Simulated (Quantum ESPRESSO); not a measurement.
# HgS (Fm-3m) in Quantum ESPRESSO: equation of state

How stiff is HgS in PBE, and what volume does it want? The cell is scaled to several volumes.

All numbers are computed with Quantum ESPRESSO 7.5; they aren't measurements. Logs are shortened: lines on timing, memory, paths and dates and some standing lists are left out, and cuts for length are marked.

## 1. Starting point

The structure is cubic, space group Fm-3m (No. 225). The conventional cell has a = 5.582 Å, b = 5.582 Å, c = 5.582 Å, α = 90.00°, β = 90.00°, γ = 90.00°. Around Hg (site symmetry m-3m) lie 6 S at 2.79 Å. S (site symmetry m-3m) has 6 Hg at 2.79 Å as nearest neighbours.

Measurements of this composition are mostly on another form, of space group No. 152.

## 2. Single point, PBE, 20.43 Å³/atom

The input, pw.in:

```
&CONTROL
  calculation = 'scf'
  prefix = 'pwscf'
  outdir = './tmp'
  pseudo_dir = './pseudo'
  tprnfor = .true.
  tstress = .true.
  disk_io = 'nowf'
/
&SYSTEM
  ibrav = 0
  nat = 2
  ntyp = 2
  ecutwfc = 60
  ecutrho = 440
  nbnd = 20
  occupations = 'smearing'
  smearing = 'fd'
  degauss = 0.00367493
/
&ELECTRONS
  conv_thr = 4d-10
  electron_maxstep = 120
  mixing_beta = 0.5
/
ATOMIC_SPECIES
Hg   200.5920 Hg_ONCV_PBE-1.0.oncvpsp.upf
S     32.0600 s_pbe_v1.4.uspp.F.UPF
CELL_PARAMETERS angstrom
   0.0000000000    2.7337946267    2.7337946267
   2.7337946267    0.0000000000    2.7337946267
   2.7337946267    2.7337946267    0.0000000000
ATOMIC_POSITIONS crystal
Hg     0.0000000000    0.0000000000    0.0000000000
S      0.5000000000    0.5000000000    0.5000000000
K_POINTS automatic
8 8 8 0 0 0
```

Potentials or basis: SSSP 1.3 efficiency PBE.

Run with:

```sh
OMP_NUM_THREADS=1 pw.x -in pw.in > pw.out
```

pw.out:

```text
This program is part of the open-source Quantum ESPRESSO suite
     for quantum simulation of materials; please cite
         "P. Giannozzi et al., J. Phys.:Condens. Matter 21 395502 (2009);
         "P. Giannozzi et al., J. Phys.:Condens. Matter 29 465901 (2017);
         "P. Giannozzi et al., J. Chem. Phys. 152 154105 (2020);
     in publications or presentations arising from this work. More details at

     Message from routine setup:
     using ibrav=0 with symmetry is DISCOURAGED, use correct ibrav instead

     G-vector sticks info
     --------------------
     sticks:   dense  smooth     PW     G-vecs:    dense   smooth      PW
     Sum        1627     877    265                43143    17261    2891

     Using Slab Decomposition

     bravais-lattice index     =            0
     lattice parameter (alat)  =       7.3060  a.u.
     unit-cell volume          =     275.7555 (a.u.)^3
     number of atoms/cell      =            2
     number of atomic types    =            2
     number of electrons       =        26.00
     number of Kohn-Sham states=           20
     kinetic-energy cutoff     =      60.0000  Ry
     charge density cutoff     =     440.0000  Ry
     scf convergence threshold =      4.0E-10
     mixing beta               =       0.5000
     number of iterations used =            8  plain     mixing
     Exchange-correlation=  SLA  PW   PBX  PBC
                           (   1   4   3   4   0   0   0)

     celldm(1)=   7.306001  celldm(2)=   0.000000  celldm(3)=   0.000000
     celldm(4)=   0.000000  celldm(5)=   0.000000  celldm(6)=   0.000000

     crystal axes: (cart. coord. in units of alat)
               a(1) = (   0.000000   0.707107   0.707107 )
               a(2) = (   0.707107   0.000000   0.707107 )
               a(3) = (   0.707107   0.707107   0.000000 )

     reciprocal axes: (cart. coord. in units 2 pi/alat)
               b(1) = ( -0.707107  0.707107  0.707107 )
               b(2) = (  0.707107 -0.707107  0.707107 )
               b(3) = (  0.707107  0.707107 -0.707107 )

     PseudoPot. # 1 for Hg read from file:
     Hg_ONCV_PBE-1.0.oncvpsp.upf
     Pseudo is Norm-conserving, Zval = 20.0
     Generated using ONCVPSP code by D. R. Hamann
     Using radial grid of 1262 points,  8 beta functions with:
                l(1) =   0
                l(2) =   0
                l(3) =   1
                l(4) =   1
                l(5) =   2
                l(6) =   2
                l(7) =   3
                l(8) =   3

     PseudoPot. # 2 for S  read from file:
     s_pbe_v1.4.uspp.F.UPF
     Pseudo is Ultrasoft + core correction, Zval =  6.0
     Generated by new atomic code, or converted to UPF format
     Using radial grid of  907 points,  6 beta functions with:
                l(1) =   0
                l(2) =   0
                l(3) =   1
                l(4) =   1
                l(5) =   2
                l(6) =   2
     Q(r) pseudized with  8 coefficients,  rinner =    1.300   1.300   1.300
                                                       1.300   1.300

     atomic species   valence    mass     pseudopotential
     Hg               20.00   200.59200     Hg( 1.00)
     S                 6.00    32.06000     S ( 1.00)

     48 Sym. Ops., with inversion, found

   Cartesian axes

     site n.     atom                  positions (alat units)
         1        Hg     tau(   1) = (   0.0000000   0.0000000   0.0000000  )
         2        S      tau(   2) = (   0.7071068   0.7071068   0.7071068  )

     number of k points=    29  Fermi-Dirac smearing, width (Ry)=  0.0037
                       cart. coord. in units 2pi/alat
        k(    1) = (   0.0000000   0.0000000   0.0000000), wk =   0.0039062
        k(    2) = (   0.0883883   0.0883883  -0.0883883), wk =   0.0312500
        k(    3) = (   0.1767767   0.1767767  -0.1767767), wk =   0.0312500
        k(    4) = (   0.2651650   0.2651650  -0.2651650), wk =   0.0312500
        k(    5) = (  -0.3535534  -0.3535534   0.3535534), wk =   0.0156250
        k(    6) = (   0.1767767   0.0000000   0.0000000), wk =   0.0234375
[... 21 lines left out ...]
        k(   28) = (  -0.7071068   0.1767767  -0.0000000), wk =   0.0468750
        k(   29) = (  -0.7071068   0.3535534   0.0000000), wk =   0.0234375

     Dense  grid:    43143 G-vectors     FFT dimensions: (  50,  50,  50)

     Smooth grid:    17261 G-vectors     FFT dimensions: (  40,  40,  40)

     Initial potential from superposition of free atoms

     starting charge      25.9999, renormalised to      26.0000
     Starting wfcs are   14 randomized atomic wfcs +    6 random wfcs

     Self-consistent Calculation

     iteration #  1     ecut=    60.00 Ry     beta= 0.50
     Davidson diagonalization with overlap
     ethr =  1.00E-02,  avg # of iterations =  7.2

     Threshold (ethr) on eigenvalues was too large:
     Diagonalizing with lowered threshold

     Davidson diagonalization with overlap
     ethr =  4.33E-04,  avg # of iterations =  2.8

     total energy              =    -334.19711700 Ry
     estimated scf accuracy    <       0.10917167 Ry

     iteration #  2     ecut=    60.00 Ry     beta= 0.50
     Davidson diagonalization with overlap
     ethr =  4.20E-04,  avg # of iterations =  2.3

     total energy              =    -334.23046804 Ry
     estimated scf accuracy    <       0.01703905 Ry

     iteration #  3     ecut=    60.00 Ry     beta= 0.50
     Davidson diagonalization with overlap
     ethr =  6.55E-05,  avg # of iterations =  3.5

     total energy              =    -334.23338382 Ry
     estimated scf accuracy    <       0.00090448 Ry

     iteration #  4     ecut=    60.00 Ry     beta= 0.50
     Davidson diagonalization with overlap
     ethr =  3.48E-06,  avg # of iterations =  6.8

     total energy              =    -334.23351991 Ry
     estimated scf accuracy    <       0.00008333 Ry

     iteration #  5     ecut=    60.00 Ry     beta= 0.50
     Davidson diagonalization with overlap
     ethr =  3.21E-07,  avg # of iterations =  2.4

     total energy              =    -334.23354540 Ry
     estimated scf accuracy    <       0.00000342 Ry

     iteration #  6     ecut=    60.00 Ry     beta= 0.50
     Davidson diagonalization with overlap
     ethr =  1.31E-08,  avg # of iterations =  4.0

[... 48 lines left out ...]

  -103.0967 -51.4277 -51.4257 -51.4257  -0.9372   3.8828   4.3450   4.3450
     5.3837   5.3837   6.3776  11.5552  11.5552  14.4564  16.5402  16.8998
    16.8998  23.4625  23.4625  23.8603

          k = 0.1768 0.0000 0.0000 (  2149 PWs)   bands (ev):

  -103.0967 -51.4256 -51.4254 -51.4254  -2.0412   4.7485   4.9585   5.0375
     5.0423   5.0423   8.7913   9.8719   9.8719  12.7151  19.2050  19.8083
    20.3119  20.3119  23.8478  24.0703

          k = 0.2652 0.0884-0.0884 (  2158 PWs)   bands (ev):

  -103.0967 -51.4262 -51.4256 -51.4255  -1.7442   4.5056   4.8740   4.8788
     5.1172   5.1999   7.7411   9.9695  10.3211  13.8404  17.3483  18.7802
    19.6705  20.8372  23.4818  23.5763

          k = 0.3536 0.1768-0.1768 (  2150 PWs)   bands (ev):

  -103.0967 -51.4270 -51.4257 -51.4257  -1.3069   4.2895   4.6334   4.6475
     5.2410   5.3433   6.7848  10.4195  10.8135  14.3554  16.1392  18.3422
    18.5766  21.6233  23.7183  23.7196

          k =-0.2652-0.4419 0.4419 (  2166 PWs)   bands (ev):

  -103.0967 -51.4275 -51.4259 -51.4258  -0.9808   4.0862   4.4435   4.4711
     5.3569   5.3960   6.4169  10.7348  11.0231  14.5761  15.5861  17.6445
    18.4261  22.6124  23.6593  24.8266

          k =-0.1768-0.3536 0.3536 (  2155 PWs)   bands (ev):

  -103.0967 -51.4274 -51.4259 -51.4257  -1.0462   4.0972   4.3923   4.5911
     5.3319   5.3915   6.5034  10.2589  11.4585  15.2055  15.3232  17.3124
    18.3863  22.7215  23.3440  24.3957

          k =-0.0884-0.2652 0.2652 (  2155 PWs)   bands (ev):

  -103.0967 -51.4268 -51.4258 -51.4255  -1.4411   4.4058   4.4931   4.8006
     5.1998   5.3192   7.0391   9.8055  11.3664  14.6767  16.4604  17.9108
    18.3940  21.7348  23.3854  23.7813

          k = 0.0000-0.1768 0.1768 (  2153 PWs)   bands (ev):

  -103.0967 -51.4260 -51.4256 -51.4254  -1.8570   4.6960   4.7441   4.9169
     5.0860   5.1797   7.8972   9.7408  10.8154  13.4014  18.3025  18.8490
    19.3154  21.1740  22.8961  23.3873

          k = 0.3536 0.0000 0.0000 (  2141 PWs)   bands (ev):

  -103.0967 -51.4264 -51.4258 -51.4258  -1.6087   4.4154   4.8524   5.1071
     5.1760   5.1760   8.1963   9.4826   9.4826  13.3406  17.5758  18.7866
    20.2684  20.2684  24.6902  25.9449

          k = 0.4419 0.0884-0.0884 (  2155 PWs)   bands (ev):

  -103.0967 -51.4269 -51.4260 -51.4259  -1.3394   4.4719   4.7891   4.9523
     5.2786   5.3560   7.3977   9.4866   9.6806  12.4902  17.8270  18.6095
    20.1023  21.1573  24.7030  25.4921

          k =-0.1768-0.5303 0.5303 (  2166 PWs)   bands (ev):

  -103.0967 -51.4273 -51.4263 -51.4260  -1.0758   4.5466   4.7131   4.7610
     5.4018   5.4282   6.6338   9.3287   9.9766  12.7465  17.2390  19.1079
    19.3222  22.1555  24.1953  25.6528

          k =-0.0884-0.4419 0.4419 (  2170 PWs)   bands (ev):

  -103.0967 -51.4272 -51.4265 -51.4259  -0.9862   4.3224   4.5226   4.8580
     5.3765   5.4753   6.6631   8.7365  10.7387  13.6842  16.7916  18.4269
    18.8841  22.9077  23.0594  25.6988

          k = 0.0000-0.3536 0.3536 (  2151 PWs)   bands (ev):

  -103.0967 -51.4270 -51.4263 -51.4257  -1.1460   4.2252   4.4456   4.8562
     5.2740   5.4428   7.0056   8.8115  11.3689  14.8372  16.1122  17.7991
    18.3182  21.9797  24.3717  25.8431

          k = 0.5303-0.0000 0.0000 (  2156 PWs)   bands (ev):

  -103.0967 -51.4272 -51.4261 -51.4261  -1.2778   4.7479   4.9000   5.1775
     5.3851   5.3851   7.7768   8.9359   8.9359  10.7925  18.2160  19.6746
    21.2933  21.2933  25.4061  26.1825

          k =-0.0884-0.6187 0.6187 (  2167 PWs)   bands (ev):

  -103.0967 -51.4274 -51.4263 -51.4262  -1.1591   4.7236   5.0469   5.2344
     5.4715   5.6948   7.1034   8.2150   9.0484  10.9475  18.0529  19.9816
    21.2246  22.0445  24.8813  25.6927

          k = 0.0000-0.5303 0.5303 (  2171 PWs)   bands (ev):

  -103.0967 -51.4272 -51.4267 -51.4261  -1.0397   4.6430   4.7750   5.1101
     5.4424   5.7386   7.1150   7.4711   9.7657  12.2502  17.8041  19.5307
    20.0065  22.0711  23.6186  26.4426

          k =-0.7071 0.0000 0.0000 (  2200 PWs)   bands (ev):

  -103.0967 -51.4275 -51.4263 -51.4263  -1.1908   4.7051   5.2070   5.5057
     5.5057   6.2008   6.6330   8.6595   8.6595   9.6891  18.0354  20.6903
    22.3120  22.3120  25.2316  25.2316

          k = 0.3536 0.1768 0.0000 (  2155 PWs)   bands (ev):

  -103.0967 -51.4267 -51.4259 -51.4256  -1.4518   4.3613   4.7313   4.8436
     5.2028   5.3305   7.3928   9.3137  10.7465  13.9923  16.8325  18.3590
    19.1527  21.1447  24.2085  25.2211

          k =-0.2652-0.4419 0.6187 (  2165 PWs)   bands (ev):

  -103.0967 -51.4272 -51.4262 -51.4258  -1.1246   4.3196   4.5441   4.7868
     5.3140   5.4332   6.8053   9.2729  10.6862  14.0158  16.4327  18.4588
    18.7302  22.0448  24.4011  25.0639

          k =-0.1768-0.3536 0.5303 (  2174 PWs)   bands (ev):

  -103.0967 -51.4274 -51.4263 -51.4259  -0.9761   4.2842   4.5726   4.6973
     5.3987   5.4309   6.4914   9.5565  10.3075  14.2105  16.0934  18.4236
    18.9169  22.9889  23.4260  25.3697

          k =-0.1768-0.5303 0.7071 (  2170 PWs)   bands (ev):

  -103.0967 -51.4272 -51.4263 -51.4260  -1.1680   4.7339   4.7746   4.8631
     5.3919   5.5036   7.1992   8.7410   9.3744  12.2146  18.2010  18.4419
    20.3622  21.9036  24.9378  26.1550

          k =-0.0884-0.4419 0.6187 (  2179 PWs)   bands (ev):

  -103.0967 -51.4271 -51.4266 -51.4261  -1.0311   4.5778   4.7898   4.9550
     5.4565   5.7123   6.8674   8.3191   9.0752  13.1352  17.6206  18.8035
    19.5254  22.8181  24.1635  25.6802

          k = 0.0000-0.3536 0.5303 (  2172 PWs)   bands (ev):

  -103.0967 -51.4270 -51.4267 -51.4260  -1.0094   4.4211   4.6747   4.8916
     5.4073   5.5857   6.9807   8.1803   9.8523  13.9192  16.8630  18.6474
    19.0882  22.8257  23.5200  26.4606

          k =-0.7071 0.1768-0.0000 (  2170 PWs)   bands (ev):

  -103.0967 -51.4273 -51.4264 -51.4263  -1.1054   4.7456   4.9028   5.2295
     5.5059   6.0640   7.0970   7.8302   8.4564  11.7167  18.1389  19.9794
    20.1005  22.9445  24.8733  25.2024

          k =-0.7071 0.3536 0.0000 (  2180 PWs)   bands (ev):

  -103.0967 -51.4269 -51.4269 -51.4263  -1.0137   4.5537   4.9058   4.9058
     5.5060   5.9878   7.5831   7.8699   7.8699  13.7218  17.7852  18.7899
    18.7899  24.1103  24.1103  25.1736

     the Fermi energy is    11.4216 ev

!    total energy              =    -334.23354708 Ry
     estimated scf accuracy    <          5.1E-11 Ry
     smearing contrib. (-TS)   =      -0.00060309 Ry
     internal energy E=F+TS    =    -334.23294399 Ry

     The total energy is F=E-TS. E is the sum of the following terms:
     one-electron contribution =    -170.59600805 Ry
     hartree contribution      =      91.08631772 Ry
     xc contribution           =     -35.93871236 Ry
     ewald contribution        =    -218.78454131 Ry

     convergence has been achieved in   9 iterations

     Forces acting on atoms (cartesian axes, Ry/au):

     atom    1 type  1   force =     0.00000000    0.00000000   -0.00000000
     atom    2 type  2   force =     0.00000000    0.00000000   -0.00000000

     Total force =     0.000000     Total SCF correction =     0.000000

     Computing stress (Cartesian axis) and pressure

          total   stress  (Ry/bohr**3)                   (kbar)     P=       37.42
   0.00025435  -0.00000000   0.00000000           37.42       -0.00        0.00
  -0.00000000   0.00025435  -0.00000000           -0.00       37.42       -0.00
   0.00000000  -0.00000000   0.00025435            0.00       -0.00       37.42

=------------------------------------------------------------------------------=
   JOB DONE.
=------------------------------------------------------------------------------=
```

Run time: 34 s. Hardware: 1 thread of Intel Xeon Platinum 8259CL at 2.50GHz (Skylake/Cascade Lake), shared host; peak memory 0.23 GiB.

What came out:

```yaml
Free_energy: -4547.4791 eV
Pressure: 3.7 GPa
Band_gap_on_the_k_mesh: none (metal or under the smearing width)
```

## 3. Single point, PBE, 20.87 Å³/atom

pw.in, as its differences from that of step 2:

```diff
@@ -29,5 +29,5 @@
 CELL_PARAMETERS angstrom
-   0.0000000000    2.7337946267    2.7337946267
-   2.7337946267    0.0000000000    2.7337946267
-   2.7337946267    2.7337946267    0.0000000000
+   0.0000000000    2.7530473358    2.7530473358
+   2.7530473358    0.0000000000    2.7530473358
+   2.7530473358    2.7530473358    0.0000000000
 ATOMIC_POSITIONS crystal
```

Potentials or basis: SSSP 1.3 efficiency PBE.

Run with:

```sh
OMP_NUM_THREADS=1 pw.x -in pw.in > pw.out
```

Wall time 35 s (1 thread of Intel Xeon Platinum 8259CL at 2.50GHz (Skylake/Cascade Lake), shared host); peak memory 0.24 GiB.

It converged, with:

```yaml
Free_energy: -4547.4949 eV
Pressure: 2.0 GPa
Band_gap_on_the_k_mesh: none (metal or under the smearing width)
```

## 4. Single point, PBE, 21.30 Å³/atom

pw.in, as its differences from that of step 3:

```diff
@@ -29,5 +29,5 @@
 CELL_PARAMETERS angstrom
-   0.0000000000    2.7530473358    2.7530473358
-   2.7530473358    0.0000000000    2.7530473358
-   2.7530473358    2.7530473358    0.0000000000
+   0.0000000000    2.7720344692    2.7720344692
+   2.7720344692    0.0000000000    2.7720344692
+   2.7720344692    2.7720344692    0.0000000000
 ATOMIC_POSITIONS crystal
```

Run with:

```sh
OMP_NUM_THREADS=1 pw.x -in pw.in > pw.out
```

It took 38 s on 1 thread of Intel Xeon Platinum 8259CL at 2.50GHz (Skylake/Cascade Lake), shared host; peak memory 0.24 GiB.

The run converged. Its results:

```yaml
Free_energy: -4547.5020 eV
Pressure: 0.5 GPa
Band_gap_on_the_k_mesh: none (metal or under the smearing width)
```

## 5. Single point, PBE, 21.74 Å³/atom

pw.in, as its differences from that of step 4:

```diff
@@ -29,5 +29,5 @@
 CELL_PARAMETERS angstrom
-   0.0000000000    2.7720344692    2.7720344692
-   2.7720344692    0.0000000000    2.7720344692
-   2.7720344692    2.7720344692    0.0000000000
+   0.0000000000    2.7907650000    2.7907650000
+   2.7907650000    0.0000000000    2.7907650000
+   2.7907650000    2.7907650000    0.0000000000
 ATOMIC_POSITIONS crystal
```

Run with:

```sh
OMP_NUM_THREADS=1 pw.x -in pw.in > pw.out
```

Wall time 38 s (1 thread of Intel Xeon Platinum 8259CL at 2.50GHz (Skylake/Cascade Lake), shared host); peak memory 0.25 GiB.

Results (log left out):

```yaml
Free_energy: -4547.5012 eV
Pressure: -0.9 GPa
Band_gap_on_the_k_mesh: none (metal or under the smearing width)
```

## 6. Single point, PBE, 22.17 Å³/atom

pw.in, as its differences from that of step 5:

```diff
@@ -29,5 +29,5 @@
 CELL_PARAMETERS angstrom
-   0.0000000000    2.7907650000    2.7907650000
-   2.7907650000    0.0000000000    2.7907650000
-   2.7907650000    2.7907650000    0.0000000000
+   0.0000000000    2.8092474260    2.8092474260
+   2.8092474260    0.0000000000    2.8092474260
+   2.8092474260    2.8092474260    0.0000000000
 ATOMIC_POSITIONS crystal
```

Potentials or basis: SSSP 1.3 efficiency PBE.

Run with:

```sh
OMP_NUM_THREADS=1 pw.x -in pw.in > pw.out
```

Wall time 39 s (1 thread of Intel Xeon Platinum 8259CL at 2.50GHz (Skylake/Cascade Lake), shared host); peak memory 0.25 GiB.

It converged, with:

- Free energy: -4547.4936 eV
- Pressure: -2.0 GPa
- Band gap on the k mesh: none (metal or under the smearing width)

## 7. Single point, PBE, 22.60 Å³/atom

pw.in, as its differences from that of step 6:

```diff
@@ -29,5 +29,5 @@
 CELL_PARAMETERS angstrom
-   0.0000000000    2.8092474260    2.8092474260
-   2.8092474260    0.0000000000    2.8092474260
-   2.8092474260    2.8092474260    0.0000000000
+   0.0000000000    2.8274898036    2.8274898036
+   2.8274898036    0.0000000000    2.8274898036
+   2.8274898036    2.8274898036    0.0000000000
 ATOMIC_POSITIONS crystal
```

Run with:

```sh
OMP_NUM_THREADS=1 pw.x -in pw.in > pw.out
```

Wall time 39 s (1 thread of Intel Xeon Platinum 8259CL at 2.50GHz (Skylake/Cascade Lake), shared host); peak memory 0.26 GiB.

Results (log left out):

```
Free energy            : -4547.4799 eV
Pressure               : -3.1 GPa
Band gap on the k mesh : none (metal or under the smearing width)
```

## 8. Single point, PBE, 23.04 Å³/atom

pw.in, as its differences from that of step 7:

```diff
@@ -29,5 +29,5 @@
 CELL_PARAMETERS angstrom
-   0.0000000000    2.8274898036    2.8274898036
-   2.8274898036    0.0000000000    2.8274898036
-   2.8274898036    2.8274898036    0.0000000000
+   0.0000000000    2.8454997784    2.8454997784
+   2.8454997784    0.0000000000    2.8454997784
+   2.8454997784    2.8454997784    0.0000000000
 ATOMIC_POSITIONS crystal
```

Run with:

```sh
OMP_NUM_THREADS=1 pw.x -in pw.in > pw.out
```

Wall time 43 s (1 thread of Intel Xeon Platinum 8259CL at 2.50GHz (Skylake/Cascade Lake), shared host); peak memory 0.26 GiB.

The run converged. Its results:

* Free energy: -4547.4609 eV
* Pressure: -4.0 GPa
* Band gap on the k mesh: none (metal or under the smearing width)

## 9. Equation of state, PBE

Potentials or basis: SSSP 1.3 efficiency PBE.

No new run: the results of the series are fitted here.

What came out:

```yaml
Equilibrium_volume: 21.47 Å³/atom
Bulk_modulus: 67 GPa
Pressure_derivative_of_the_bulk_modulus: 5.2
```

Energy against volume, from the lowest point:
```
volume (Å³/atom)  energy (meV/atom)
          20.431              11.45
          20.866               3.52
          21.301               0.00
          21.736               0.37
          22.170               4.19
          22.605              11.03
          23.040              20.54
```
